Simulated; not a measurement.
**Choice of functional: NbN**

```
Nb N
1.0
     0.00000    2.19450    2.19450
     2.19450    0.00000    2.19450
     2.19450    2.19450    0.00000
Nb N
1 1
Direct
  0.50000 0.50000 0.50000
  0.00000 0.00000 0.00000
```

Atoms are numbered in the order listed.

The geometry is COD entry 1538667, unchecked; take it as a test cell.

One fixed cell is solved with several functionals by all-electron LAPW, scalar-relativistically. A positive pressure means that the functional wants a larger cell.

Settings: a Γ-centred 13×13×13 k mesh, Fermi–Dirac smearing of 0.08 eV, basis error target 0.25 meV/atom, no spin polarisation.

```json
{"setting": "PBE", "P (GPa)": "7.07", "lowest level at Γ above −25 eV, from the valence-band top or, without a gap, the Fermi level (eV)": "-17.64"}
{"setting": "LDA", "P (GPa)": "-7.66", "lowest level at Γ above −25 eV, from the valence-band top or, without a gap, the Fermi level (eV)": "-17.44"}
{"setting": "PBEsol", "P (GPa)": "-2.04", "lowest level at Γ above −25 eV, from the valence-band top or, without a gap, the Fermi level (eV)": "-17.59"}
{"setting": "r²SCAN", "P (GPa)": "4.99", "lowest level at Γ above −25 eV, from the valence-band top or, without a gap, the Fermi level (eV)": "-18.78"}
```

Cost: 4 timed runs behind this (inputs of 2 atoms) needed 30 to 59 s of wall time each, on one thread of Arm Neoverse V1. Launch command: `dft run input.yaml --threads 1 --pin off --max-ram 2048MiB --backend cpu --events-out ev --progress --plain --runs-dir out`. The hosts were shared, and the program was a development build.
